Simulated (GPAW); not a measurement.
GaN:

```xyz
4
Lattice="3.1800 0.0000 0.0000 -1.5900 2.7540 0.0000 0.0000 0.0000 5.1660" Properties=species:S:1:pos:R:3 pbc="T T T"
Ga    1.5900    0.9180    2.5830
Ga    0.0000    1.8360    0.0000
N     1.5900    0.9180    4.5203
N     0.0000    1.8360    1.9373
```

```yaml
Program: GPAW 26.7.0
Task: relaxation of cell and atoms
Functional: r2SCAN
Potentials_or_basis: GPAW PAW data sets (gpaw-data 1.2.1)
Cutoff: 800 eV
Basis: pw
k_mesh: 7 × 7 × 4
Occupations: fermi-dirac, width 0.05 eV
Spin: no spin polarisation
```

At the start: pressure 7.2 GPa; volume 11.31 Å³/atom.

Task: How do energy, volume and symmetry change on relaxing?

Result: Over 6 steps the energy falls by 9.6 meV/atom and the volume is 11.67 Å³/atom (+3.2 %); space group P6_3mc (No. 186, to 0.05 Å).

Step by step:
```
step  energy change (eV)  largest force (eV/Å)  pressure (GPa)  volume (Å³)
   1              0.0000                0.1845            7.20        45.24
   2             -0.0126                0.0884            5.86        45.49
   3             -0.0358                0.1094            1.18        46.42
   4             -0.0376                0.0834            0.37        46.59
   5             -0.0384                0.0269           -0.08        46.69
   6             -0.0384                0.0064           -0.04        46.68
```

Final structure:
```xyz
4
Lattice="3.2123 0.0000 0.0000 -1.6062 2.7820 0.0000 0.0000 0.0000 5.2235" Properties=species:S:1:pos:R:3 pbc="T T T"
Ga    1.6062    0.9273    2.6059
Ga    0.0000    1.8546   -0.0058
N     1.6062    0.9273    4.5753
N     0.0000    1.8546    1.9634
```

Caveat: the data sets keep Ga 3d, Li 1s and Be 1s frozen, and some such compounds lay over 1.5 % in volume off other programs; the real-space grid changes only in steps as the cell moves; the PAW data sets were made with another functional, which shifts forces and pressure a little.

Run time: the r2SCAN cell relaxation behind this (4 atoms in its input) took 12 min on one thread of Intel Xeon Platinum 8259CL (Skylake/Cascade Lake). The host was shared with other jobs, which can slow a run.
